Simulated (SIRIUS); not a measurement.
## Ag2O in SIRIUS: convergence with empty bands

Input of the first run (empty bands 1); the others differ in this setting and in those tied to it:

sirius.json

```json
{
  "control": {
    "processing_unit": "cpu",
    "verbosity": 2,
    "num_bands_to_print": 23,
    "print_forces": true,
    "print_stress": true
  },
  "parameters": {
    "electronic_structure_method": "pseudopotential",
    "xc_functionals": ["XC_GGA_X_PBE", "XC_GGA_C_PBE"],
    "gk_cutoff": 9.6,
    "pw_cutoff": 19.2,
    "ngridk": [5, 5, 3],
    "shiftk": [0, 0, 0],
    "smearing": "cold",
    "smearing_width": 0.0018374661,
    "num_bands": 23,
    "num_mag_dims": 0,
    "num_dft_iter": 100,
    "energy_tol": 1e-08,
    "density_tol": 1e-06
  },
  "iterative_solver": {
    "type": "davidson",
    "min_tolerance": 1e-10
  },
  "mixer": {
    "type": "anderson",
    "beta": 0.7,
    "max_history": 8
  },
  "settings": {
    "tol_ne": 1e-10
  },
  "unit_cell": {
    "lattice_vectors": [
      [6.076353904608, 0.0, 0.0],
      [-3.038176952209, 5.262276843797, 0.0],
      [0.0, 0.0, 9.426987589824]
    ],
    "atom_coordinate_units": "lattice",
    "atom_types": ["Ag", "O"],
    "atom_files": {
      "Ag": "Ag.json",
      "O": "O.json"
    },
    "atoms": {
      "Ag": [
        [0.3333333333, 0.6666666667, 0.712621],
        [0.6666666667, 0.3333333333, 0.287379]
      ],
      "O": [
        [0.0, 0.0, 0.0]
      ]
    }
  }
}
```

Potentials or basis: in-house norm-conserving set, PBE (scalar relativistic).

Command:

```console
$ upf_to_json Ag.upf
$ upf_to_json O.upf
$ OMP_NUM_THREADS=1 sirius.scf --input=sirius.json --output=out.json --task=0
```

The cell comes from a database or a generator and needn't be the stable form of this composition.

Hardware: 1 thread of Arm Neoverse V1, with other jobs on the host.

```csv
empty bands,energy less the tightest run (meV/atom),SCF cycles,CPU time (s),peak memory (GiB)
1,0.00,25,58,0.35
2,0.00,23,55,0.35
3,0.00,22,55,0.35
4,0.00,22,56,0.35
6,0.00,20,58,0.35
10,0.00,20,66,0.35
16,0.00,20,83,0.36
```

Against the tightest run, the energy stays within 1 meV/atom from 1 on. The tightest run that finished is the yardstick and may itself not be fully converged.

Caveat, for the tightest run too: the k mesh is coarse (spacing up to 0.45 Å⁻¹), so the values aren't converged.
